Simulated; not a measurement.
Crystal: Mn3SnN.

```
Sn Mn N
1.0
     4.06000    0.00000    0.00000
     0.00000    4.06000    0.00000
     0.00000    0.00000    4.06000
Sn Mn N
1 3 1
Direct
  0.00000 0.00000 0.00000
  0.50000 0.50000 0.00000
  0.50000 0.00000 0.50000
  0.00000 0.50000 0.50000
  0.50000 0.50000 0.50000
```

Alike in all runs: program unnamed; functional PBE; potentials or basis built-in PAW; cutoff 420 eV (not typed: the program's choice for these potentials); k mesh 7 × 7 × 7; occupations fermi-dirac, width 0.05 eV.

Starts and where they ended:

```csv
start,free energy over the lowest (meV/atom),net moment (μB),site or absolute moments (μB),gap
"collinear spin, ferromagnetic start of up to 4 μB",0.0,8.39,Sn -0.11; Mn +2.52; N -0.06,none (metal or under the smearing width)
"collinear spin, random start of up to 3.7 μB",0.0,8.39,Sn -0.11; Mn +2.52; N -0.06,none (metal or under the smearing width)
no spin polarisation,143.8,-,-,none (metal or under the smearing width)
```

Allowing spin polarisation gains 144 meV/atom. A still lower state may exist.

Caveats: the magnetic or orbital state may not be the lowest (some runs).

Run times: 3 timed runs behind this (PBE single point; inputs of 5 atoms) needed 2.8 to 77 s of wall time each, on 2 threads of Intel Xeon Platinum 8375C (Ice Lake). Launch command: `dft run input.yaml --threads 2 --pin off --max-ram 5632MiB --backend cpu --events-out ev --progress --plain --runs-dir out`. The hosts were shared, and the program was a development build.
